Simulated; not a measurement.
# BaTiO3 (P4mm): further runs, part 2 of 3

The steps go on from the part before.

**3. Relaxation of cell and atoms, RPBE**

Input file input.yaml:

```yaml
crystal:
  lattice:
    - [3.9998, 0.0, 0.0]
    - [0.0, 3.9998, 0.0]
    - [0.0, 0.0, 4.018]
  atoms:
    - { symbol: Ba, position: [0.0, 0.0, 0.0] }
    - { symbol: Ti, position: [0.5, 0.5, 0.49] }
    - { symbol: O, position: [0.0, 0.5, 0.517] }
    - { symbol: O, position: [0.5, 0.0, 0.517] }
    - { symbol: O, position: [0.5, 0.5, 0.019] }
hamiltonian:
  xc: rpbe
  pseudopotentials: { kind: paw }
kpoints:
  mp_grid: { grid: [7, 7, 7] }
scf:
  occupations: { method: fermi_dirac, width: 0.05 }
output:
  forces: true
  stress: true
relax:
  f_tol: 0.01
  max_steps: 40
  cell: { stress_tol: 0.05 }
```

Potentials or basis: built-in PAW.

Run with:

```bash
$ dft run input.yaml --threads 2 --pin off --max-ram 5632MiB --backend cpu --events-out ev --progress --plain --runs-dir out
```

The program printed:

```text
Warning: RAYON_NUM_THREADS=2 ignored (pool sized by the plan → 2); use --threads N
Engine: dft, x86_64-unknown-linux-gnu
Pseudopotentials: kind: paw
Pseudopotential: Ba, paw, valence charge 10, recommended cutoff 420 eV (normal), Ba.paw
Pseudopotential: Ti, paw, valence charge 12, recommended cutoff 420 eV (normal), Ti.paw
Pseudopotential: O, paw, valence charge 6, recommended cutoff 420 eV (normal), O.paw
Functional definition: RPBE
  parameter kappa = 0.804
  parameter beta = 0.06672455060314922
  exchange = rpbe_x(kappa = kappa, mu = beta*pi^2/3)
  correlation = pbe_c(beta = beta)
Crystal: 5 atoms, lattice volume = 64.282 Å³
Basis set: ecut = 420 eV, 1237 PW (Γ), exchange–correlation on 54×54×54 points (8 copies of the dense FFT grid, shifted against one another)
Bands: 25, of which v1, the nominal top of the filled ones, is band 20 counted from 1 (19 counted from 0)
Symmetry: 8 space group operations
Space group: P4mm (ITA 99), of the structure as read, at distance tolerance 4.0e-5 Å
k-points: 40 of 343 (time reversal used)
Non-local potential: Ba, projectors of the file, l = 0: 3, l = 1: 2, l = 2: 2, l = 3: 2
Non-local potential: Ti, projectors of the file, l = 0: 3, l = 1: 2, l = 2: 3, l = 3: 1
Non-local potential: O, projectors of the file, l = 0: 2, l = 1: 2, l = 2: 1
PAW form: soft (Blöchl's): semilocal exchange-correlation on the pseudo side does not see the compensation charge
PAW frozen core: Ba, regenerated for the run's functional, and the local potential with it (the file was generated under x = pbe(κ = 0.804, μ = 0.2195149727645171), c = pbe(β = 0.06672455060314922))
PAW frozen core: Ti, regenerated for the run's functional, and the local potential with it (the file was generated under x = pbe(κ = 0.804, μ = 0.2195149727645171), c = pbe(β = 0.06672455060314922))
PAW frozen core: O, regenerated for the run's functional, and the local potential with it (the file was generated under x = pbe(κ = 0.804, μ = 0.2195149727645171), c = pbe(β = 0.06672455060314922))
PAW one-centre angular grid: Ba, 194 points (default); XC on 64 Gauss nodes
PAW one-centre angular grid: Ti, 590 points (default); XC on 64 Gauss nodes
PAW one-centre angular grid: O, 110 points (default); XC on 64 Gauss nodes
Initial density: superposition of atomic densities (neutral atoms: chi_scale 0, normalization atom), corrected by the library's trained network
Initial wavefunctions: pseudopotential atomic-orbital guess
Functional: x = rpbe, c = pbe(β = 0.06672455060314922)
SCF iter   1: F=—  HF=-10178.488850 eV  |F-HF|=—  |Δ(HF+E_count)|=         —  Δρ=3.62e-3  dr2=6.23e-3  ethr=1.77e-3  ⟨swp⟩=6.0  Hψ=4974  notcnv=0
preconditioner: auto → Resta (q_TF=auto, 2.521 Å⁻¹)  ε∞=5.8  [insulator: Δε(μ)=1.989 eV  Ē_g=11.942 eV  σ=0.050 eV  W_gap=1.00  n_scr=18 (ndim 8)  ℏωp=26.2 eV  f_vac=0.000  D(μ)=0.00/eV (n_scr^D=0)  ε∞_Penn≈5.8]
SCF iter   2: F=—  HF=-10178.488658 eV  |F-HF|=—  |Δ(HF+E_count)|=   1.92e-4  Δρ=1.82e-3  dr2=1.30e-3  ethr=1.56e-5  ⟨swp⟩=2.3  Hψ=2002  notcnv=0
SCF iter   3: F=—  HF=-10178.488939 eV  |F-HF|=—  |Δ(HF+E_count)|=   2.81e-4  Δρ=4.49e-4  dr2=1.18e-4  ethr=3.26e-6  ⟨swp⟩=1.0  Hψ=990  notcnv=0
[... 271 lines left out ...]
relax step  22: F+E_penalty+E_count = -10178.62801272 eV  Δ(F+E_penalty+E_count) = -1.773e-4 eV  max|allowed force component| = 1.122e-3 eV/Å  Δτ_max = 0.0000 Å  P = +0.010 GPa  Ω = 70.588 Å³  stress off target by 2.50e-2 GPa  SCF on the basis re-selected at this cell (its energy is not comparable with the rows above)  (6 SCF iters)
basis re-selected at this cell: Δ(F+E_penalty+E_count) = -1.773e-4 eV, ΔP = +0.001 GPa vs the last step (what re-selecting the basis moved, of the pressure what is left beyond the Pulay correction that the steps carried, after the strain that the cell walked since its last selection, with what the two solves' SCF thresholds leave and, on support functions, any second-order correction that the steps lacked; it is no measure of the basis error at this ecutwfc). This SCF's stress stands 2.50e-2 GPa from its target on what of the cell is left free (relax.cell.stress_tol is 5.00e-2 GPa) and its largest allowed force component is 1.12e-3 eV/Å (relax.f_tol is 1.00e-2 eV/Å): within both
SCF converged after 6 iterations
Free energy (F): -10178.628013 eV
Harris-Foulkes:  -10178.628013 eV  (|F-HF|=1.82e-12)
Internal energy: -10178.628013 eV  (E = F + TS)
E sigma→0 (E₀):  -10178.628013 eV
Fermi energy:    10.471653 eV
--- Per-component energies (eV) ---
  E_band       = -187.031537
  E_kinetic    = 967.877600
  E_local      = -2284.270272  (includes V_loc(G=0)·N_el)
  E_nonlocal   = 199.555725
  E_hartree    = 890.506791
  E_xc         = -492.005729
  E_vxc        = -544.910508  (∫ρ·V_xc dr)
  E_paw        = -6761.930169  (= ΣΔE_a)
  E_vpaw       = -306.304944  (= ΣTr[D̂ρ^β])
  E_aug_tail   = 0.007325  (compensation charges beyond the density's cutoff)
  E_ewald      = -2698.204363
  E_core_change = -0.164921  (= ΣΔE_core)
  E_smearing   = -0.000000  (= −TS)
  E_closure    = -0.000000  (closes the sum)
  Σ components = -10178.628013   (vs F -10178.628013, Δ=0.00e0)
--- Forces (eV/Å), atoms counted from 1 ---
  atom   1  Ba     0.00000000    -0.00000000     0.00010106
  atom   2  Ti    -0.00000000     0.00000000    -0.00092686
  atom   3  O      0.00000000     0.00000000     0.00097937
  atom   4  O     -0.00000000    -0.00000000     0.00097937
  atom   5  O     -0.00000000    -0.00000000    -0.00111966
  max |Σ_I F_I| component: 1.33e-5 eV/Å
--- Stress (GPa, compression-positive) ---
        0.002258      -0.000000       0.000000
       -0.000000       0.002258       0.000000
        0.000000       0.000000       0.025046
  P = ⅓ Tr σ = 0.0099 GPa (0.099 kbar)
--- Relaxed structure (18 steps of the walk, 16 accepted, 4 SCFs on fresh bases) ---
  F+E_penalty+E_count = -10178.62801272 eV   max|allowed force component| = 1.122e-3 eV/Å   (the final SCF, on the basis selected at the relaxed cell)
  cell:  # Å, volume = 70.5879 Å³
    - [3.987137851623046, -4.9998458498898585e-33, 8.061342544880171e-17]
    - [-4.9998458498898585e-33, 3.987137851623046, -1.1730407570895436e-32]
    - [8.098023487506506e-17, -1.1783783594144172e-32, 4.440254248137186]
  atoms:
    - { symbol: Ba, position: [-5.604545716496091e-18, -5.838267057276672e-34, -0.02871577099497141] }
    - { symbol: Ti, position: [0.5, 0.5, 0.46142682349263603] }
    - { symbol: O, position: [1.767417058884046e-18, 0.5, 0.5260556391334517] }
    - { symbol: O, position: [0.5, 5.055818894961244e-34, 0.5260556391334517] }
    - { symbol: O, position: [0.5, 0.5, 0.05817766923543227] }
```

It took 2.4 min on 2 threads of Intel Xeon at 2.50GHz (Skylake/Cascade Lake), shared host; peak memory 0.45 GiB.

What came out:

- Free energy: -10178.6280 eV
- Relaxed volume: 14.12 Å³/atom
- Relaxed cell: a = 3.987 Å, b = 3.987 Å, c = 4.440 Å, α = 90.00°, β = 90.00°, γ = 90.00°
- Space group after relaxing (to 0.05 Å): P4mm (No. 99)
- Energy gained by relaxing: 28.0 meV/atom
- Ionic steps: 20
- Pressure after relaxing: 0.0 GPa
- Band gap on the k mesh: 1.95 eV

Step by step:
| step | energy change (eV) | largest force (eV/Å) | volume (Å³) |
| --- | --- | --- | --- |
| 1 | 0.0000 | 0.2918 | 64.28 |
| 2 | -0.0523 | 0.5108 | 67.26 |
| 3 | -0.0560 | 0.4199 | 67.21 |
| 4 | -0.0634 | 0.3938 | 67.17 |
| 5 | -0.0838 | 0.3422 | 67.79 |
| 6 | -0.1042 | 0.0948 | 68.63 |
| 7 | -0.1047 | 0.0259 | 68.88 |
| 8 | -0.1047 | 0.0144 | 68.91 |
| 9 | -0.1047 | 0.0009 | 68.93 |
| 10 | -0.1321 | 0.0050 | 68.93 |
| 11 | -0.1319 | 0.1348 | 70.33 |
| 12 | -0.1344 | 0.0289 | 70.19 |
| 13 | -0.1344 | 0.0151 | 70.18 |
| 14 | -0.1344 | 0.0005 | 70.20 |
| 15 | -0.1395 | 0.0010 | 70.20 |
| 16 | -0.1393 | 0.0090 | 70.42 |
| 17 | -0.1391 | 0.0019 | 70.52 |
| 18 | -0.1399 | 0.0017 | 70.52 |
| 19 | -0.1397 | 0.0011 | 70.59 |
| 20 | -0.1399 | 0.0011 | 70.59 |

Final structure:
```cif
data_structure
_symmetry_space_group_name_H-M 'P 1'
_symmetry_Int_Tables_number 1
_cell_length_a 3.9871
_cell_length_b 3.9871
_cell_length_c 4.4403
_cell_angle_alpha 90.000
_cell_angle_beta 90.000
_cell_angle_gamma 90.000
_cell_volume 70.59
loop_
_atom_site_label
_atom_site_type_symbol
_atom_site_fract_x
_atom_site_fract_y
_atom_site_fract_z
_atom_site_occupancy
Ba1 Ba 0.00000 0.00000 0.97128 1
Ti1 Ti 0.50000 0.50000 0.46143 1
O1 O 0.00000 0.50000 0.52606 1
O2 O 0.50000 0.00000 0.52606 1
O3 O 0.50000 0.50000 0.05818 1
```

Caveat: odd divisions of the mesh miss points on the zone boundary, where band edges often lie, so the gap on the mesh can be too wide; the plane-wave basis is chosen anew once the cell has moved, so the energies of steps on either side of that aren't comparable; the pressure holds a Pulay correction of +0.4 GPa for the finite cutoff; spin-orbit coupling is left out, which moves the levels of the heavy elements; the PAW data sets come from PBE, with cores solved anew for the run's functional, which leaves a small shift of forces and pressure. RPBE and its kin give volumes clearly too large for solids.

**4. Relaxation of cell and atoms, RPBE+D3(BJ)**

input.yaml: that of step 3 with these lines changed.

```diff
@@ -14,2 +14,3 @@
   pseudopotentials: { kind: paw }
+  dispersion: d3bj
 kpoints:
@@ -21,2 +22,6 @@
   stress: true
+  write_density: true
+  write_potential: true
+  elf: true
+  volumetric_format: npy
 relax:
```

Run with:

```bash
$ dft run input.yaml --threads 2 --pin off --max-ram 5632MiB --backend cpu --events-out ev --progress --plain --runs-dir out
```

Wall time 61 s (2 threads of Intel Xeon at 2.50GHz (Skylake/Cascade Lake), shared host); peak memory 0.46 GiB.

The run converged. Its results:

```
Free energy                            : -10186.8952 eV
Relaxed volume                         : 11.50 Å³/atom
Relaxed cell                           : a = 3.860 Å, b = 3.860 Å, c = 3.860 Å, α = 90.00°, β = 90.00°, γ = 90.00°
Space group after relaxing (to 0.05 Å) : Pm-3m (No. 221)
Energy gained by relaxing              : 91.4 meV/atom
Ionic steps                            : 9
Pressure after relaxing                : 0.0 GPa
Band gap on the k mesh                 : 2.05 eV, direct
```

The path:
```csv
step,energy change (eV),largest force (eV/Å),volume (Å³)
1,0.0000,0.2609,64.28
2,-0.4186,0.7932,56.65
3,-0.4271,0.7614,57.66
4,-0.4643,0.0049,57.59
5,-0.4680,0.0409,57.61
6,-0.4682,0.0028,57.60
7,-0.4565,0.0028,57.60
8,-0.4569,0.0005,57.50
9,-0.4568,0.0005,57.50
```

Final structure:
```
Ba Ti O
1.0
     3.85971    0.00000    0.00000
     0.00000    3.85971    0.00000
     0.00000    0.00000    3.85974
Ba Ti O
1 1 3
Direct
  0.00000 0.00000 0.00860
  0.50000 0.50000 0.50863
  0.00000 0.50000 0.50859
  0.50000 0.00000 0.50859
  0.50000 0.50000 0.00859
```

Levels at points of the mesh, in eV from the valence-band top:
| k point | band 16 | band 17 | band 18 | band 19 | band 20 | band 21 | band 22 | band 23 | band 24 | band 25 |
| --- | --- | --- | --- | --- | --- | --- | --- | --- | --- | --- |
| (0.00, 0.00, 0.00) | -1.33 | -1.33 | 0.00 | 0.00 | 0.00 | 2.05 | 2.05 | 2.05 | 4.72 | 4.72 |

Caveat: odd divisions of the mesh miss points on the zone boundary, where band edges often lie, so the gap on the mesh can be too wide; the plane-wave basis is chosen anew once the cell has moved, so the energies of steps on either side of that aren't comparable; the pressure holds a Pulay correction of +0.5 GPa for the finite cutoff; spin-orbit coupling is left out, which moves the levels of the heavy elements; the volume moved by -11 % from the deposited cell, more than functionals usually miss; the PAW data sets come from PBE, with cores solved anew for the run's functional, which leaves a small shift of forces and pressure.

(Continued in part 3 of 3.)
